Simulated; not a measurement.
**Cs2O: stress in a strained cell**

Aim: deform Cs2O (equal xx and yy strain of +2 %) and compute stress, forces and field gradients with LAPW, PAW and all-electron datasets made for the crystal.

Method: DFT LDA, scalar-relativistic.

## 1. The starting structure

The structure is trigonal, space group R-3m (No. 166). Conventional cell: a = 4.256 Å, b = 4.256 Å, c = 18.990 Å, α = 90.00°, β = 90.00°, γ = 120.00°. Cs (site symmetry 3m) is surrounded by 3 O at 2.86 Å. Around O (site symmetry -3m) lie 6 Cs at 2.86 Å.

Structure file:

```
CELL_PARAMETERS angstrom
2.12800 1.22860 6.33000
-2.12800 1.22860 6.33000
0.00000 -2.45720 6.33000
ATOMIC_POSITIONS crystal
Cs 0.25600 0.25600 0.25600
Cs 0.74400 0.74400 0.74400
O 0.00000 0.00000 0.00000
```

Atoms are numbered in the order of the input: Cs1, Cs2, O3.

## 2. After the deformation

Space group R-3m before, R-3m after.

## 3. All-electron LAPW

Contents of input.yaml:

```yaml
crystal:
  lattice:
    - [2.1705590905, 1.2531728752, 6.33]
    - [-2.1705590905, 1.2531728752, 6.33]
    - [0.0, -2.5063457503, 6.33]
  atoms:
    - { symbol: Cs, position: [0.256, 0.256, 0.256] }
    - { symbol: Cs, position: [0.744, 0.744, 0.744] }
    - { symbol: O, position: [0.0, 0.0, 0.0] }
kpoints:
  mp_grid: { grid: [8, 8, 8] }
  band_path:
    path:
      - [0.0, 0.0, 0.0]
      - [0.5, 0.5, 0.5]
      - [0.807204303, 0.192795697, 0.5]
      - [0.5, -0.192795697, 0.192795697]
      - [0.5, 0.0, 0.0]
      - [0.0, 0.0, 0.0]
      - [0.3463978485, -0.3463978485, 0.0]
      - [0.6536021515, 0.0, 0.3463978485]
      - [0.5, 0.0, 0.5]
    npoints: 5
scf:
  occupations: { method: fermi_dirac, width: 0.03 }
hamiltonian:
  xc: lda
  pseudopotentials: { kind: all_electron, lapw: { basis_error: 0.001 } }
output:
  forces: true
  stress: true
  eigenvalues: true
```

On the command line:

```bash
$ dft run input.yaml --threads 1 --pin off --max-ram 4096MiB --backend cpu --events-out ev --progress --plain --runs-dir out
```

Log, shortened:

```text
LAPW: plane waves up to 6.719 Å⁻¹, error target 1.0e-3 eV per atom; small_component_spin mean_spin; O in spheres of 1.367 Å, 6 of its electrons in bands, Dirac shells []; Cs in spheres of 1.537 Å, 27 of its electrons in bands, Dirac shells []
[...]
Pseudopotentials: kind: all_electron
Pseudopotential: Cs, LAPW, valence charge 27, Koelling and Harmon's equation, gaussian nucleus
Pseudopotential: O, LAPW, valence charge 6, Koelling and Harmon's equation, gaussian nucleus
Functional definition: SPW92
[...]
Crystal: 3 atoms, lattice volume = 103.309 Å³
Basis set: ecut = 172.01235345479745 eV, 541 PW (Γ), FFT grids on a1−a3, a2−a3, a3, exchange–correlation at level 2
Bands: 36, of which v1, the nominal top of the filled ones, is band 30 counted from 1 (29 counted from 0)
Symmetry: 12 space group operations
Space group: R-3m (ITA 166), of the structure as read, at distance tolerance 4.7e-5 Å
k-points: 65 of 512
[...]
SCF iter   1: F=—  HF=-425482.318561 eV  |F-HF|=—  |Δ(HF+E_count)|=         —  Δρ=4.74e-2  dr2=8.07e0  ethr=1.35e-2  ⟨swp⟩=2.0  Hψ=15517  notcnv=0
[...]
the basis was enlarged: its passes take 471.5 KiB over the memory plan, 1 of 1 planned eigensolver slots
[...]
SCF iter  10: F=-425476.702074 eV  HF=-425476.702074 eV  |F-HF|=1.22e-9  |Δ(HF+E_count)|=   4.35e-8  Δρ=4.58e-7  dr2=1.15e-9  ethr=2.41e-10  ⟨swp⟩=2.2  Hψ=7684  notcnv=0
[...]
NSCF: frozen V_eff on 41 k-points
SCF converged after 10 iterations
Free energy (F): -425476.702074 eV
[...]
E sigma→0 (E₀):  -425476.702074 eV
Entropy (-TS):   -0.000000 eV (-0.000 meV/atom)
Fermi energy:    8.421637 eV
[...]
--- Forces (eV/Å), atoms counted from 1 ---
  atom   1  Cs     0.00000000     0.00000000     0.36072548
  atom   2  Cs     0.00000000    -0.00000000    -0.36072548
  atom   3  O      0.00000000     0.00000000    -0.00000000
[...]
--- Stress (GPa, compression-positive) ---
       -3.113026       0.000000      -0.000000
        0.000000      -3.113026       0.000000
       -0.000000       0.000000      -2.122022
  P = ⅓ Tr σ = -2.7827 GPa (-27.827 kbar)
--- Band table (eV; the first three rows and the last of 65) ---
[...]
```

It took 46 s on 1 thread of Arm Neoverse V1, shared host; peak memory 0.43 GiB.

In short: pressure -2.78 GPa; gap 0.84 eV, indirect from L to Γ; largest force 0.361 eV/Å.

## 4. PAW on the default files

Contents of input.yaml:

```yaml
crystal:
  lattice:
    - [2.1705590905, 1.2531728752, 6.33]
    - [-2.1705590905, 1.2531728752, 6.33]
    - [0.0, -2.5063457503, 6.33]
  atoms:
    - { symbol: Cs, position: [0.256, 0.256, 0.256] }
    - { symbol: Cs, position: [0.744, 0.744, 0.744] }
    - { symbol: O, position: [0.0, 0.0, 0.0] }
kpoints:
  mp_grid: { grid: [8, 8, 8] }
scf:
  occupations: { method: fermi_dirac, width: 0.03 }
hamiltonian:
  xc: lda
  pseudopotentials: { kind: paw }
output:
  forces: true
  stress: true
  eigenvalues: true
  efg: { contact_densities: true }
```

On the command line:

```bash
$ dft run input.yaml --threads 1 --pin off --max-ram 4096MiB --backend cpu --events-out ev --progress --plain --runs-dir out
```

Log:

```text
basis.fft_grid_basis auto: the FFT boxes are laid along the combinations [[1, 0, -1], [0, 1, -1], [0, 0, 1]] of the cell's own vectors, 4.341, 4.341 and 6.808 Å long. The dense box has 30×30×48 points. Along the cell's own vectors, as sized, it would have 48×48×48, 2.56 times as many. Of the 12 symmetry operations that the crystal satisfies within crystal.symmetry.tolerance (time reversal apart; of a slab, those that keep its plane) the dense box along the cell's own vectors carries 12, and the one as laid loses 8 of those. basis.fft_grid_basis: typed keeps the cell's own vectors: state it where this run's energies or levels are differenced outside the engine with another run's, or held beside a run that keeps those vectors.
Cs: output.efg is read without spin–orbit coupling, which moves field gradients at and beside such atoms by some per cent and up to a factor of two; PAW files take it under magnetization.noncollinear and magnetization.spin_orbit
Engine: dft
Pseudopotentials: kind: paw
Pseudopotential: Cs, paw, valence charge 9, recommended cutoff 420 eV (normal)
Pseudopotential: O, paw, valence charge 6, recommended cutoff 420 eV (normal)
[... 1 set-up line as earlier in the session ...]
  exchange = slater_x
  correlation = pw_c
Crystal: 3 atoms, lattice volume = 103.309 Å³
Basis set: ecut = 420 eV, 2043 PW (Γ), FFT grids on a1−a3, a2−a3, a3
Bands: 16, of which v1, the nominal top of the filled ones, is band 12 counted from 1 (11 counted from 0)
[... 2 set-up lines as earlier in the session ...]
k-points: 65 of 512
Non-local potential: Cs, projectors of the file, l = 0: 3, l = 1: 2, l = 2: 2, l = 3: 2
Non-local potential: O, projectors of the file, l = 0: 2, l = 1: 2, l = 2: 1
PAW form: soft (Blöchl's): semilocal exchange-correlation on the pseudo side does not see the compensation charge
PAW frozen core: Cs, regenerated for the run's functional, and the local potential with it (the file was generated under x = pbe(κ = 0.804, μ = 0.2195149727645171), c = pbe(β = 0.06672455060314922))
PAW frozen core: O, regenerated for the run's functional, and the local potential with it (the file was generated under x = pbe(κ = 0.804, μ = 0.2195149727645171), c = pbe(β = 0.06672455060314922))
PAW one-centre angular grid: Cs, 194 points (default); XC on 64 Gauss nodes
PAW one-centre angular grid: O, 110 points (default); XC on 64 Gauss nodes
Initial density: superposition of atomic densities (neutral atoms: chi_scale 0, normalization atom), corrected by the library's trained network
Initial wavefunctions: pseudopotential atomic-orbital guess
Functional: x = slater, c = lda
SCF iter   1: F=—  HF=-11565.824455 eV  |F-HF|=—  |Δ(HF+E_count)|=         —  Δρ=1.53e-2  dr2=3.29e-1  ethr=1.77e-3  ⟨swp⟩=7.6  Hψ=6512  notcnv=0
preconditioner: auto → Resta (q_TF=auto, 2.139 Å⁻¹)  ε∞=3.8  [insulator: Δε(μ)=0.468 eV  Ē_g=9.813 eV  σ=0.030 eV  W_gap=1.00  n_scr=22 (ndim 8)  ℏωp=16.3 eV  f_vac=0.056  D(μ)=0.00/eV (n_scr^D=0)  ε∞_Penn≈3.8]
SCF iter   2: F=—  HF=-11565.814284 eV  |F-HF|=—  |Δ(HF+E_count)|=   1.02e-2  Δρ=1.60e-2  dr2=2.40e-1  ethr=1.37e-3  ⟨swp⟩=2.0  Hψ=2451  notcnv=0
SCF iter   3: F=—  HF=-11565.772669 eV  |F-HF|=—  |Δ(HF+E_count)|=   4.16e-2  Δρ=2.02e-3  dr2=3.41e-3  ethr=9.99e-4  ⟨swp⟩=2.0  Hψ=1474  notcnv=0
SCF iter   4: F=—  HF=-11565.772011 eV  |F-HF|=—  |Δ(HF+E_count)|=   6.58e-4  Δρ=7.16e-4  dr2=7.37e-4  ethr=1.42e-5  ⟨swp⟩=2.0  Hψ=2384  notcnv=0
SCF iter   5: F=—  HF=-11565.771931 eV  |F-HF|=—  |Δ(HF+E_count)|=   7.99e-5  Δρ=1.69e-4  dr2=3.66e-5  ethr=3.07e-6  ⟨swp⟩=2.0  Hψ=1237  notcnv=0
SCF iter   6: F=—  HF=-11565.771941 eV  |F-HF|=—  |Δ(HF+E_count)|=   9.51e-6  Δρ=3.04e-5  dr2=1.71e-6  ethr=1.53e-7  ⟨swp⟩=2.1  Hψ=1702  notcnv=0
SCF iter   7: F=—  HF=-11565.771941 eV  |F-HF|=—  |Δ(HF+E_count)|=   5.77e-7  Δρ=1.17e-5  dr2=1.99e-7  ethr=7.12e-9  ⟨swp⟩=2.5  Hψ=1650  notcnv=0
SCF iter   8: F=-11565.771941 eV  HF=-11565.771941 eV  |F-HF|=4.73e-9  |Δ(HF+E_count)|=   1.34e-8  Δρ=2.51e-6  dr2=1.05e-8  ethr=4.17e-10  ⟨swp⟩=4.2  Hψ=3841  notcnv=0
SCF 1 converged in 8 iterations: F = -11565.771941 eV  dr2 = 1.05e-8
SCF converged after 8 iterations
Free energy (F): -11565.771941 eV
Harris-Foulkes:  -11565.771941 eV  (|F-HF|=4.73e-9)
Internal energy: -11565.771941 eV  (E = F + TS)
E sigma→0 (E₀):  -11565.771941 eV
Entropy (-TS):   -0.000000 eV (-0.000 meV/atom)
Fermi energy:    5.990507 eV
--- Per-component energies (eV) ---
  E_band       = -82.337163
  E_kinetic    = 458.454978
  E_local      = -974.110568  (includes V_loc(G=0)·N_el)
  E_nonlocal   = 115.351907
  E_hartree    = 374.217812
  E_xc         = -419.534834
  E_vxc        = -348.394962  (∫ρ·V_xc dr)
  E_paw        = -9952.065139  (= ΣΔE_a)
  E_vpaw       = -82.075761  (= ΣTr[D̂ρ^β])
  E_aug_tail   = 0.002390  (compensation charges beyond the density's cutoff)
  E_ewald      = -1168.726522
  E_core_change = 0.638034  (= ΣΔE_core)
  E_smearing   = -0.000000  (= −TS)
  E_closure    = 0.000000  (closes the sum)
  Σ components = -11565.771941   (vs F -11565.771941, Δ=0.00e0)
--- Forces (eV/Å), atoms counted from 1 ---
  atom   1  Cs     0.00000000     0.00000000     0.36215160
  atom   2  Cs     0.00000000    -0.00000000    -0.36215160
  atom   3  O     -0.00000000     0.00000000     0.00000000
  max |Σ_I F_I| component: 2.89e-19 eV/Å
--- Stress (GPa, compression-positive) ---
       -3.119959       0.000000      -0.000000
        0.000000      -3.119959       0.000000
       -0.000000       0.000000      -2.131794
  P = ⅓ Tr σ = -2.7906 GPa (-27.906 kbar)
--- PAW observables at the nuclei: V_zz in 10²¹ V/m², potentials from the cell's mean, atoms counted from 1 ---
  atom   1  Cs V_zz =    +8.021273   η = 0.0000   by run symmetry: allowed
            electrostatic potential = -9375.050058 V   contact ρ = 1893260.088570 e/Å³
  atom   2  Cs V_zz =    +8.021273   η = 0.0000   by run symmetry: allowed
            electrostatic potential = -9375.050058 V   contact ρ = 1893260.088570 e/Å³
  atom   3  O  V_zz =    +0.330394   η = 0.0000   by run symmetry: allowed
            electrostatic potential = -624.275398 V   contact ρ = 2127.100034 e/Å³
--- Band table (eV; the first three rows and the last of 65) ---
  k-point 0: bands = ["-16.0880", "-15.7647", "-8.7722", "-3.3810", "-2.4211", "-2.4211", "-2.1575", "-2.1575", "-1.9963", "4.6071", "4.9453", "4.9453", "6.3595", "8.9789", "10.0875", "10.0875"]
  k-point 1: bands = ["-16.0617", "-15.7633", "-8.7892", "-3.3707", "-2.5689", "-2.4565", "-2.2238", "-2.1921", "-2.0445", "4.7411", "4.8864", "5.0055", "6.8132", "9.0078", "9.8241", "10.2106"]
  k-point 2: bands = ["-15.9928", "-15.7645", "-8.8347", "-3.3071", "-2.8512", "-2.5382", "-2.4331", "-2.2745", "-2.1973", "4.8469", "5.1400", "5.1591", "7.5054", "9.1602", "9.4265", "10.0819"]
  k-point 64: bands = ["-15.9963", "-15.8649", "-8.7608", "-2.8107", "-2.6860", "-2.3203", "-2.3203", "-2.2673", "-2.2673", "4.5692", "4.9729", "4.9729", "7.8247", "8.4407", "9.8828", "10.6193"]
```

It took 9.2 s on 1 thread of Arm Neoverse V1, shared host; peak memory 0.43 GiB.

This run gives: pressure -2.79 GPa; gap on the k mesh 0.83 eV; largest force 0.362 eV/Å; Vzz Cs1 8.02 (η = 0.00), O3 0.33 (η = 0.00) (10²¹ V/m²).

## 5. All-electron PAW on datasets made for the crystal

Edit input.yaml of step 4 so:

```diff
@@ -15,3 +15,3 @@
   xc: lda
-  pseudopotentials: { kind: paw }
+  pseudopotentials: { kind: all_electron, datasets: crystal }
 output:
```

On the command line:

```bash
$ dft run input.yaml --threads 1 --pin off --max-ram 4096MiB --backend cpu --events-out ev --progress --plain --runs-dir out
```

Log:

```text
basis.fft_grid_basis auto: the FFT boxes are laid along the combinations [[1, 0, -1], [0, 1, -1], [0, 0, 1]] of the cell's own vectors, 4.341, 4.341 and 6.808 Å long. The dense box has 24×24×36 points. Along the cell's own vectors, as sized, it would have 36×36×36, 2.25 times as many. Of the 12 symmetry operations that the crystal satisfies within crystal.symmetry.tolerance (time reversal apart; of a slab, those that keep its plane) the dense box along the cell's own vectors carries 12, and the one as laid loses 8 of those. basis.fft_grid_basis: typed keeps the cell's own vectors: state it where this run's energies or levels are differenced outside the engine with another run's, or held beside a run that keeps those vectors.
hamiltonian.pseudopotentials.datasets: crystal makes datasets for this crystal and solves the spheres of its atoms anew in each pass: cutoff 220.0 eV, the density's 880.0 eV; for an error of 0.50 meV an atom under PBE, 1.5 meV for the cell; an energy difference from a run of another recipe may be off by several times the error for the cell, under r2SCAN by more, where some 0.1 meV an atom stays at smaller errors; O in spheres of 1.376 Å, 6 of its electrons in bands; Cs in spheres of 1.376 Å, 9 of its electrons in bands
Cs: output.efg is read without spin–orbit coupling, which moves field gradients at and beside such atoms by some per cent and up to a factor of two; PAW files take it under magnetization.noncollinear and magnetization.spin_orbit
[... 2 set-up lines as earlier in the session ...]
Pseudopotential: Cs, paw, valence charge 9, recommended cutoff 220 eV (normal), Koelling and Harmon's equation, gaussian nucleus
Pseudopotential: O, paw, valence charge 6, recommended cutoff 220 eV (normal), Koelling and Harmon's equation, gaussian nucleus
[... 3 set-up lines as earlier in the session ...]
Crystal: 3 atoms, lattice volume = 103.309 Å³
Basis set: ecut = 220 eV, 741 PW (Γ), FFT grids on a1−a3, a2−a3, a3
Bands: 16, of which v1, the nominal top of the filled ones, is band 12 counted from 1 (11 counted from 0)
[... 2 set-up lines as earlier in the session ...]
k-points: 65 of 512
Non-local potential: Cs, projectors of the file, l = 0: 2, l = 1: 1, l = 2: 2, l = 3: 2
Non-local potential: O, projectors of the file, l = 0: 2, l = 1: 2
[... 1 set-up line as earlier in the session ...]
PAW one-centre angular grid: Cs, 194 points (default); XC on its mesh's 1853 points in the sphere
PAW one-centre angular grid: O, 110 points (default); XC on its mesh's 2051 points in the sphere
Initial density: superposition of atomic densities (neutral atoms: chi_scale 0, normalization atom)
[... 2 set-up lines as earlier in the session ...]
iter 1 solved again at ethr=7.27e-2 eV; its pass at ethr=1.00e-1 eV (dr2=1.74e1 eV) is discarded
SCF iter   1: F=—  HF=-425482.310948 eV  |F-HF|=—  |Δ(HF+E_count)|=         —  Δρ=9.37e-2  dr2=1.81e1  ethr=7.27e-2  ⟨swp⟩=2.0  Hψ=5480  notcnv=0
preconditioner: auto → Resta (q_TF=auto, 2.139 Å⁻¹)  ε∞=2.6  [insulator: Δε(μ)=5.995 eV  Ē_g=14.075 eV  σ=0.030 eV  W_gap=1.00  n_scr=22 (ndim 8)  ℏωp=17.9 eV  f_vac=0.000  D(μ)=0.00/eV (n_scr^D=0)  ε∞_Penn≈2.6]
SCF iter   2: F=—  HF=-425478.480127 eV  |F-HF|=—  |Δ(HF+E_count)|=    3.83e0  Δρ=6.61e-2  dr2=3.94e0  ethr=7.27e-2  ⟨swp⟩=4.2  Hψ=2747  notcnv=0  defer=6
SCF iter   3: F=—  HF=-425477.208954 eV  |F-HF|=—  |Δ(HF+E_count)|=    1.27e0  Δρ=2.36e-2  dr2=1.81e0  ethr=1.64e-2  ⟨swp⟩=4.1  Hψ=2623  notcnv=0  defer=2
SCF iter   4: F=—  HF=-425477.039743 eV  |F-HF|=—  |Δ(HF+E_count)|=   1.69e-1  Δρ=3.98e-2  dr2=2.52e0  ethr=7.56e-3  ⟨swp⟩=4.2  Hψ=2833  notcnv=0  defer=5
SCF iter   5: F=—  HF=-425476.742089 eV  |F-HF|=—  |Δ(HF+E_count)|=   2.98e-1  Δρ=1.62e-2  dr2=3.80e-1  ethr=7.56e-3  ⟨swp⟩=3.0  Hψ=2176  notcnv=0  defer=1
iter 6 solved again at ethr=2.97e-5 eV; its pass at ethr=1.59e-3 eV (dr2=7.14e-3 eV) is discarded
SCF iter   6: F=—  HF=-425476.704442 eV  |F-HF|=—  |Δ(HF+E_count)|=   3.76e-2  Δρ=2.39e-3  dr2=7.23e-3  ethr=2.97e-5  ⟨swp⟩=4.1  Hψ=5192  notcnv=0  defer=29
SCF iter   7: F=—  HF=-425476.703121 eV  |F-HF|=—  |Δ(HF+E_count)|=   1.32e-3  Δρ=7.00e-4  dr2=9.74e-4  ethr=2.97e-5  ⟨swp⟩=3.2  Hψ=2144  notcnv=0  defer=13
SCF iter   8: F=—  HF=-425476.702972 eV  |F-HF|=—  |Δ(HF+E_count)|=   1.49e-4  Δρ=1.17e-4  dr2=2.45e-5  ethr=4.06e-6  ⟨swp⟩=3.3  Hψ=2370  notcnv=0  defer=9
SCF iter   9: F=—  HF=-425476.702978 eV  |F-HF|=—  |Δ(HF+E_count)|=   6.77e-6  Δρ=3.01e-5  dr2=7.78e-7  ethr=1.02e-7  ⟨swp⟩=3.6  Hψ=2347  notcnv=0  defer=2
SCF iter  10: F=—  HF=-425476.702979 eV  |F-HF|=—  |Δ(HF+E_count)|=   2.16e-7  Δρ=1.72e-5  dr2=4.54e-7  ethr=3.24e-9  ⟨swp⟩=4.0  Hψ=2711  notcnv=0  defer=1
SCF iter  11: F=—  HF=-425476.702979 eV  |F-HF|=—  |Δ(HF+E_count)|=   4.52e-8  Δρ=9.37e-6  dr2=1.98e-7  ethr=1.89e-9  ⟨swp⟩=2.0  Hψ=1827  notcnv=0  defer=1
SCF iter  12: F=-425476.702979 eV  HF=-425476.702979 eV  |F-HF|=8.73e-10  |Δ(HF+E_count)|=   3.68e-8  Δρ=7.28e-7  dr2=7.74e-10  ethr=8.27e-10  ⟨swp⟩=3.0  Hψ=1978  notcnv=0  defer=1
SCF 1 converged in 12 iterations: F = -425476.702978 eV  dr2 = 7.74e-10
  Residual-converged pass: ⟨swp⟩=4.7  Hψ=3170  notcnv=0  max |occ|·‖R‖ = 6.4e-6 eV (tolerance 6.5e-6 eV)  dr2=6.33e-10  dr2_onsite=2.66e-9  max |Δocc| = 1.1e-10
SCF converged after 12 iterations
Free energy (F): -425476.702978 eV
Harris-Foulkes:  -425476.702978 eV  (|F-HF|=8.73e-10)
Internal energy: -425476.702978 eV  (E = F + TS)
E sigma→0 (E₀):  -425476.702978 eV
Entropy (-TS):   -0.000000 eV (-0.000 meV/atom)
Past the cutoff: the bands carry plane waves up to 1.75 times it, of which those up to 1.5 times it add -0.000276 eV an atom, each by itself; the spheres take 0.000106 eV an atom off the energy for waves past 1.75 times it
By the cutoff:   a pressure is off by up to 0.005 GPa (1.2 times the spheres' own share and the shells' term, over an atom's volume, and 0.004 GPa: a bound that held against runs at twice the plane waves)
Past the cutoffs: a stress includes 0.0003 GPa for waves and charges beyond them, in addition to the slope of what the spheres take
In the spheres:  the bands' charges fall short by 1.2e-6 e at most (sound up to 1e-3)
Fermi energy:    8.421649 eV
--- Per-component energies (eV) ---
  The terms above E_closure are by the made datasets' own strengths, without shells solved beside the bands.
--- Forces (eV/Å), atoms counted from 1 ---
  atom   1  Cs     0.00000000     0.00000000     0.36052915
  atom   2  Cs     0.00000000    -0.00000000    -0.36052915
  atom   3  O     -0.00000000     0.00000000     0.00000000
  max |Σ_I F_I| component: 1.31e-31 eV/Å
--- Stress (GPa, compression-positive) ---
       -3.115709       0.000000      -0.000000
        0.000000      -3.115709       0.000000
       -0.000000       0.000000      -2.124614
  P = ⅓ Tr σ = -2.7853 GPa (-27.853 kbar)
--- PAW observables at the nuclei: V_zz in 10²¹ V/m², potentials from the cell's mean, atoms counted from 1 ---
  atom   1  Cs V_zz =    +8.134532   η = 0.0000   by run symmetry: allowed
            electrostatic potential = -9370.124337 V   contact ρ = 1892914.863265 e/Å³
  atom   2  Cs V_zz =    +8.134532   η = 0.0000   by run symmetry: allowed
            electrostatic potential = -9370.124337 V   contact ρ = 1892914.863265 e/Å³
  atom   3  O  V_zz =    +0.328534   η = 0.0000   by run symmetry: allowed
            electrostatic potential = -622.284697 V   contact ρ = 2127.618831 e/Å³
--- Band table (eV; the first three rows and the last of 65) ---
  k-point 0: bands = ["-13.6550", "-13.3314", "-6.3416", "-0.9507", "0.0085", "0.0085", "0.2723", "0.2723", "0.4344", "7.0361", "7.3743", "7.3743", "8.7921", "11.4103"]
  k-point 1: bands = ["-13.6287", "-13.3300", "-6.3587", "-0.9404", "-0.1393", "-0.0269", "0.2061", "0.2378", "0.3863", "7.1702", "7.3156", "7.4346", "9.2457", "11.4389"]
  k-point 2: bands = ["-13.5597", "-13.3312", "-6.4043", "-0.8768", "-0.4217", "-0.1087", "-0.0030", "0.1554", "0.2334", "7.2756", "7.5691", "7.5885", "9.9378", "11.5906"]
  k-point 64: bands = ["-13.5634", "-13.4314", "-6.3302", "-0.3807", "-0.2552", "0.1092", "0.1092", "0.1626", "0.1626", "6.9987", "7.4017", "7.4017", "10.2580", "10.8711"]
```

Wall time 18 s (1 thread of Arm Neoverse V1, shared host); peak memory 0.6 GiB.

Result: pressure -2.79 GPa; gap on the k mesh 0.84 eV; largest force 0.361 eV/Å; Vzz Cs1 8.13 (η = 0.00), O3 0.33 (η = 0.00) (10²¹ V/m²).

## 6. Side by side

Stress (GPa, compression positive):

| method | xx | yy | zz | yz | xz | xy |
| --- | --- | --- | --- | --- | --- | --- |
| LAPW | -3.11 | -3.11 | -2.12 | 0.00 | 0.00 | 0.00 |
| PAW | -3.12 | -3.12 | -2.13 | 0.00 | 0.00 | 0.00 |
| crystal datasets | -3.12 | -3.12 | -2.12 | 0.00 | 0.00 | 0.00 |

Forces (eV/Å):

| atom | LAPW x | LAPW y | LAPW z | PAW x | PAW y | PAW z | crystal datasets x | crystal datasets y | crystal datasets z |
| --- | --- | --- | --- | --- | --- | --- | --- | --- | --- |
| Cs1 | 0.000 | 0.000 | 0.361 | 0.000 | 0.000 | 0.362 | 0.000 | 0.000 | 0.361 |
| Cs2 | 0.000 | 0.000 | -0.361 | 0.000 | 0.000 | -0.362 | 0.000 | 0.000 | -0.361 |
| O3 | 0.000 | 0.000 | 0.000 | 0.000 | 0.000 | 0.000 | 0.000 | 0.000 | 0.000 |

```
          method  pressure (GPa)  gap on the k mesh (eV)  largest force (eV/Å)  Vzz Cs1 (10²¹ V/m²)  Vzz O3 (10²¹ V/m²)  SCF cycles, by the record's count
            LAPW           -2.78                    0.84                 0.361                    –                   –                                 10
             PAW           -2.79                    0.83                 0.362                 8.02                0.33                                  8
crystal datasets           -2.79                    0.84                 0.361                 8.13                0.33                                 12
```

## 7. What came out

| quantity | value |
| --- | --- |
| pressure | LAPW -2.78, PAW -2.79, crystal datasets -2.79 GPa |
| largest shear or deviatoric stress (LAPW) | 0.66 GPa |

In words: The largest part of the stress beyond the pressure is 0.66 GPa in size, in the zz component; the atoms are carried along and not relaxed. No run of the undeformed cell stands beside it, so pressure and stress hold what the given cell had before the change, as far as its symmetry allows. PAW: stress within 0.01 GPa of LAPW, forces within 2 meV/Å. Crystal datasets: stress within 0.01 GPa of LAPW, forces within 1 meV/Å. Spin-orbit coupling is left out, though the cell holds Cs; in elements this heavy it can shift bands and gaps by tenths of an eV.
